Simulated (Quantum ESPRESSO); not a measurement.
## SnSeS under changes of volume

One of the cells (25.975 Å³/atom); the others are scaled copies at fixed shape and fractional positions:

```
Sn Se S
1.0
     3.76020    0.00000    0.00000
    -1.88010    3.25643    0.00000
     0.00000    0.00000    6.36403
Sn Se S
1 1 1
Cartesian
  0.0000 2.1710 0.0487
  0.0000 0.0000 4.8221
  1.8801 1.0855 1.4933
```

The cell comes from a database or a generator and needn't be the stable form of this composition.

* Program: Quantum ESPRESSO 7.5
* Functional: PBEsol
* Potentials or basis: GBRV 1.5 PBEsol
* Cutoff: 925 eV
* Density cutoff: 7401 eV
* k mesh: 8 × 8 × 4
* Occupations: fermi-dirac, width 0.05 eV
* Spin: no spin polarisation

```csv
volume (Å³/atom),energy over the lowest point (meV/atom),pressure (GPa),gap on the mesh (eV)
24.417,?,?,?
24.936,4.66,2.2,0.99
25.456,0.00,0.6,0.96
25.975,0.09,-0.8,0.92
26.495,4.43,-2.0,0.89
27.015,12.53,-3.1,0.85
27.534,23.97,-4.1,0.82
```

Problem. What does the run at 24.417 Å³/atom give?

Solution. Energy over the lowest point 14.68 meV/atom; pressure 3.9 GPa; gap on the mesh 1.03 eV.

Worked out: A Birch-Murnaghan fit of order 3 (a polynomial in V^(-2/3)) to the other rows has its minimum at 25.70 Å³/atom with B0 = V·E''(V) = 69 GPa and B' = 4.8 at fixed shape and positions, which overstates the stiffness. It gives 14.65 meV/atom at 24.417 Å³/atom, against the run's 14.68, and -dE/dV = 4.0 GPa, against 3.9. A straight line through the other rows of the gap, of slope -1.74 eV per unit of ln V, extrapolates to 1.03 eV, against the run's 1.03.

Energies are extrapolated to zero smearing.

Caveats: spin-orbit coupling is left out, which moves the levels of the heavy elements; this functional lacks dispersion, which binds the layers, so the pressure and a relaxed spacing across them are unreliable.

A mesh can miss the band edges.

Timing: 7 timed runs behind this (PBEsol single point; inputs of 3 atoms) took 36 to 52 s of wall time each (median 42 s), on 2 MPI ranks of Intel Xeon 6975P-C (Granite Rapids). Launch command: `OMP_NUM_THREADS=1 mpirun -n 2 pw.x -nk 2 -in pw.in > pw.out`. The hosts were shared with other jobs.
